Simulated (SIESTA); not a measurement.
The system is BeSe.

```
Se Be
1.0
     3.58503    0.00000    0.00000
     1.79252    3.10473    0.00000
     1.79252    1.03491    2.92717
Se Be
1 1
Cartesian
  5.3775 3.1047 2.1954
  0.0000 0.0000 0.0000
```

Base run:

* Program: SIESTA 5.4.2
* Functional: PBE
* Potentials or basis: PseudoDojo 0.5 standard (PBE files)
* Basis: DZP (energy shift 0.003 Ry; two zetas on semicore shells)
* Grid cutoff: 800 Ry
* Energy shift: 0.003 Ry
* k mesh: 9 × 9 × 9
* Occupations: fermi-dirac, width 0.05 eV
* Spin: no spin polarisation

Its results: band gap on the k mesh 2.85 eV, indirect (least direct gap 5.12 eV); pressure 4.5 GPa.

Q: After a change of settings the same cell gave: band gap on the k mesh 2.93 eV, indirect (least direct gap 4.95 eV); pressure 5.4 GPa. Which change was it?
A. potentials or basis from PseudoDojo 0.5 standard (PBE files) to PseudoDojo 0.4 standard (PBE files)
B. potentials or basis from PseudoDojo 0.5 standard (PBE files) to SPMS 1.0 (PBE files) or PseudoDojo by element
C. potentials or basis from PseudoDojo 0.5 standard (PBE files) to the unnamed code (PBE files)
D. potentials or basis from PseudoDojo 0.5 standard (PBE files) to SG15 1.2 (PBE files) or PseudoDojo by element; valence electrons from 20 to 10

A: B.

Caveats: short orbitals over semicore shells can move pressures by several GPa; the basis of atomic orbitals isn't converged, which shifts pressures, moduli and gaps; the valence orbitals were made in a potential fitted to the semicore shell under them, which widens gaps by tenths of an eV or more (some runs).

Cost: 6 timed runs behind this (PBE band structure; inputs of 2 atoms) needed 41 to 69 s of wall time each (median 56 s), on one thread of Intel Xeon Platinum 8375C (Ice Lake). Launch command of the longest: `siesta < BeSe.fdf > BeSe.out 2>&1`. The hosts were shared with other jobs.
